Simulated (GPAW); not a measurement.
Crystal: Fe.

```
Fe
1.0
     2.43416    0.00000    0.00000
    -1.21708    2.10804    0.00000
     0.00000    0.00000    3.84193
Fe
2
Direct
  0.66667 0.33333 0.75000
  0.33333 0.66667 0.25000
```

This isn't the form of Fe at room conditions, which is bcc.

```yaml
Program: GPAW 26.7.0
Task: relaxation of cell and atoms
Functional: r2SCAN
Dispersion: D3(BJ)
Potentials_or_basis: GPAW PAW data sets (gpaw-data 1.2.1)
Cutoff: 600 eV
Basis: pw
k_mesh: 9 × 9 × 5
Occupations: fermi-dirac, width 0.05 eV
Spin: collinear spin, ferromagnetic start
Starting_moments: "[3.0, 3.0] μB"
```

At the start: pressure 54.0 GPa; volume 9.86 Å³/atom.

Question: Where does the relaxation end?

Answer: Over 7 steps the energy falls by 371.0 meV/atom and the volume is 12.29 Å³/atom (+24.7 %); space group P6_3/mmc (No. 194, to 0.05 Å); moment 5.70 μB per cell.

The path:
```tsv
step	energy change (eV)	largest force (eV/Å)	pressure (GPa)	volume (Å³)
1	0.0000	0.0001	54.04	19.71
2	-0.3988	0.0001	29.11	21.17
3	-0.7023	0.0001	6.34	23.56
4	-0.7364	0.0002	1.44	24.49
5	-0.7399	0.0002	-0.91	24.88
6	-0.7402	0.0002	-0.71	24.83
7	-0.7420	0.0005	-0.02	24.59
```

Final structure:
```cif
data_structure
_symmetry_space_group_name_H-M 'P 1'
_symmetry_Int_Tables_number 1
_cell_length_a 2.5516
_cell_length_b 2.5516
_cell_length_c 4.3607
_cell_angle_alpha 90.000
_cell_angle_beta 90.000
_cell_angle_gamma 120.000
_cell_volume 24.59
loop_
_atom_site_label
_atom_site_type_symbol
_atom_site_fract_x
_atom_site_fract_y
_atom_site_fract_z
_atom_site_occupancy
Fe1 Fe 0.66667 0.33333 0.75001 1
Fe2 Fe 0.33333 0.66667 0.24999 1
```

Caveat: each step starts from the last one's moments, so a moment once lost doesn't come back; the real-space grid changes only in steps as the cell moves; the volume moved by over 15 % at a fixed basis, so the end points are rough; the PAW data sets were made with another functional, which shifts forces and pressure a little; pairwise dispersion overbinds metals, which lowers pressure and volume.

Cost: a run of the r2SCAN+D3(BJ) cell relaxation behind this (2 atoms in its input) took 11 min of wall time on one thread of Arm Neoverse V2. The host was shared, so the time is rough.
